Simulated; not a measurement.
**GeS (Cmcm) from LDA to hybrids**

All numbers come from a plane-wave code. Calculated for a static, non-magnetic cell.

Structure: a 4-atom cell of GeS (Cmcm) from a materials database, at its r2SCAN+rVV10 minimum. The symmetry is Cmcm (No. 63, orthorhombic); conventional cell a = 3.853 Å, b = 10.854 Å, c = 3.843 Å, 20.09 Å³ an atom. Ge is surrounded by 5 S at 2.36–2.72 Å; S is surrounded by 5 Ge at 2.36–2.72 Å.

```cif
data_structure
_symmetry_space_group_name_H-M 'Cmcm'
_symmetry_Int_Tables_number 63
_cell_length_a 3.8530
_cell_length_b 10.8537
_cell_length_c 3.8426
_cell_angle_alpha 90.000
_cell_angle_beta 90.000
_cell_angle_gamma 90.000
_cell_volume 160.69
loop_
_atom_site_label
_atom_site_type_symbol
_atom_site_symmetry_multiplicity
_atom_site_Wyckoff_symbol
_atom_site_fract_x
_atom_site_fract_y
_atom_site_fract_z
_atom_site_occupancy
Ge1 Ge 4 c 0.00000 0.13547 0.75000 1
S1 S 4 c 0.00000 0.35248 0.75000 1
```

Band edges at fixed r2SCAN+rVV10 geometry:

| level | k mesh | gap (eV) | kind | edges | least direct gap (eV) | rough cost |
| --- | --- | --- | --- | --- | --- | --- |
| LDA | 8×8×6 | 0.32 | indirect | T–Y (0.32) → Y | 0.88 | 12 core-seconds |
| PBE | 8×8×6 | 0.40 | indirect | T–Y (0.33) → Y | 0.97 | 18 core-seconds |
| PBE+SOC | 8×8×6 | 0.39 | indirect | T–Y (0.32) → Y | 0.94 | 80 core-seconds |
| r2SCAN | 8×8×6 | 0.54 | indirect | T–Y (0.32) → Y | 1.19 | 30 core-seconds |
| HSE06 | 6×6×4 | 0.83 | indirect | T–Y (0.32) → Y | 1.46 | 7 core-minutes |
| DDH-PBE0 | 6×6×4 | 0.56 | indirect | T–Y (0.32) → Y | 1.12 | 13 core-minutes |
| PBE0 | 6×6×4 | 1.37 | indirect | T–Y (0.32) → Y | 1.91 | 8 core-minutes |
| G0W0@PBE (239 empty bands, 120 eV, 4×4×4) | 4×4×4 | 0.60 | – | T–Y (0.50) → Y (mesh) | – | 7 core-minutes |

PBE, PBE+SOC: smearing of 0.02 eV; the others have fixed occupations.
Wave cutoffs: 420 eV, 500 eV (r2SCAN).
Points off the special ones are mesh points or PBE's searched band edges, reused at the other levels.
The G0W0 gap is PBE's gap over the path plus the quasiparticle shift read on the mesh. G0W0 here is at a finite number of bands, screening cutoff and k mesh, not at the basis limit.
Costs come from shared machines and give only the order; PBE's includes the band path. The runs had 2 threads of Arm Neoverse V1, with other jobs on the host.

The HSE06 gap is indirect, 0.83 eV (T–Y (0.32 of the way from T) to Y), below the direct gap of 1.46 eV at T–Y (0.32 of the way from T). Spin-orbit coupling changes the PBE gap by -0.01 eV, to 0.39 eV.

Taking G0W0@PBE (239 empty bands, 120 eV, 4×4×4), 0.60 eV, as the yardstick (a computed one, not at the basis limit), DDH-PBE0 comes nearest, -0.04 eV off, at about 26 times r2SCAN's cost; G0W0 itself took about 15 times r2SCAN's cost. The others: r2SCAN -0.06, PBE -0.20, HSE06 +0.23, LDA -0.28, PBE0 +0.77 eV. The yardstick's own error is a tenth of an eV or more. r2SCAN covers 33 % of the step from PBE to HSE06, while HSE06 needs about 15 times r2SCAN's cost (on a coarser mesh). For gaps to 0.1 eV, spin-orbit coupling (up to 0.02 eV here) can be left out. Among these functionals the gap stays indirect.

PBE (ground state on 6×6×6): ε∞: 25.70, 10.70 and 26.58 along x, y and z. Born charges, averaged over directions: Ge +4.50, S -4.50 e.

Only the levels marked +SOC include spin-orbit coupling.

The meshes of the hybrids are coarse, so their gaps aren't converged to the digits shown.
